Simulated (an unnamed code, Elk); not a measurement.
**LuAs: Fourier components of the all-electron density**

```
Lu As
1.0
     0.00000    2.83819    2.83819
     2.83819    0.00000    2.83819
     2.83819    2.83819    0.00000
Lu As
1 1
Direct
  0.50000 0.50000 0.50000
  0.00000 0.00000 0.00000
```

Atoms are numbered in the order listed.

The cell is the one relaxed in the Materials Project (mp-2017), not relaxed further here; entries there can be hypothetical.

No spin–orbit coupling, which matters for the heavy atoms here.

Computed with DFT, PBE, all-electron APW+lo, Dirac cores, scalar-relativistic bands in Elk 11.2.3 with local patches.

The runs use a Γ-centred 9×9×9 k mesh, Fermi–Dirac smearing of 0.0272 eV, R·Kmax = 8 on the mean sphere radius, lmax = 10, no spin polarisation; the unnamed code's LAPW agrees with Elk's plain run of this crystal in finding no gap (where the two part, Elk's levels and gaps are left out).

|F| is in electrons for the cell listed above (2 atoms), for atoms at rest (no thermal factor, no anomalous dispersion); h k l refer to that cell's reciprocal vectors, one member of each set of equal d and |F|.

```json
{"h k l": "1 0 0", "count": "8", "d (Å)": "3.2773", "sin θ/λ (1/Å)": "0.153", "F modulus (e)": "34.83"}
{"h k l": "1 0 1", "count": "6", "d (Å)": "2.8382", "sin θ/λ (1/Å)": "0.176", "F modulus (e)": "88.92"}
{"h k l": "1 0 -1", "count": "12", "d (Å)": "2.0069", "sin θ/λ (1/Å)": "0.249", "F modulus (e)": "80.91"}
{"h k l": "2 1 2", "count": "24", "d (Å)": "1.7115", "sin θ/λ (1/Å)": "0.292", "F modulus (e)": "30.89"}
{"h k l": "0 2 0", "count": "8", "d (Å)": "1.6386", "sin θ/λ (1/Å)": "0.305", "F modulus (e)": "75.21"}
{"h k l": "2 0 2", "count": "6", "d (Å)": "1.4191", "sin θ/λ (1/Å)": "0.352", "F modulus (e)": "70.87"}
{"h k l": "1 3 1", "count": "24", "d (Å)": "1.3023", "sin θ/λ (1/Å)": "0.384", "F modulus (e)": "?"}
{"h k l": "1 2 3", "count": "24", "d (Å)": "1.2693", "sin θ/λ (1/Å)": "0.394", "F modulus (e)": "66.99"}
{"h k l": "3 3 2", "count": "24", "d (Å)": "1.1587", "sin θ/λ (1/Å)": "0.432", "F modulus (e)": "63.71"}
{"h k l": "3 0 2", "count": "24", "d (Å)": "1.0924", "sin θ/λ (1/Å)": "0.458", "F modulus (e)": "25.45"}
{"h k l": "3 0 0", "count": "8", "d (Å)": "1.0924", "sin θ/λ (1/Å)": "0.458", "F modulus (e)": "25.41"}
{"h k l": "0 2 -2", "count": "12", "d (Å)": "1.0035", "sin θ/λ (1/Å)": "0.498", "F modulus (e)": "?"}
{"h k l": "1 -2 2", "count": "48", "d (Å)": "0.9595", "sin θ/λ (1/Å)": "0.521", "F modulus (e)": "23.83"}
{"h k l": "0 3 3", "count": "6", "d (Å)": "0.9461", "sin θ/λ (1/Å)": "0.529", "F modulus (e)": "56.14"}
{"h k l": "1 4 1", "count": "24", "d (Å)": "0.9461", "sin θ/λ (1/Å)": "0.529", "F modulus (e)": "56.10"}
{"h k l": "3 4 1", "count": "24", "d (Å)": "0.8975", "sin θ/λ (1/Å)": "0.557", "F modulus (e)": "?"}
{"h k l": "3 -1 -1", "count": "24", "d (Å)": "0.8656", "sin θ/λ (1/Å)": "0.578", "F modulus (e)": "22.59"}
{"h k l": "2 -2 -2", "count": "24", "d (Å)": "0.8557", "sin θ/λ (1/Å)": "0.584", "F modulus (e)": "52.23"}
{"h k l": "4 4 4", "count": "8", "d (Å)": "0.8193", "sin θ/λ (1/Å)": "0.610", "F modulus (e)": "50.51"}
{"h k l": "5 3 3", "count": "24", "d (Å)": "0.7949", "sin θ/λ (1/Å)": "0.629", "F modulus (e)": "21.57"}
```

Question: Fill in the row 0 2 -2.

Answer: |F| = 58.36 e.

Question: Fill in the row 1 3 1.

Answer: |F| = 27.63 e.

Question: Fill in the row 3 4 1.

Answer: |F| = 54.09 e.

Question: What is F(000)?

Answer: The number of electrons in the cell, 104.

Wall times with 2 atoms in the input: unnamed code, 26 s, on one thread (processor not recorded). The unnamed code was a development build.
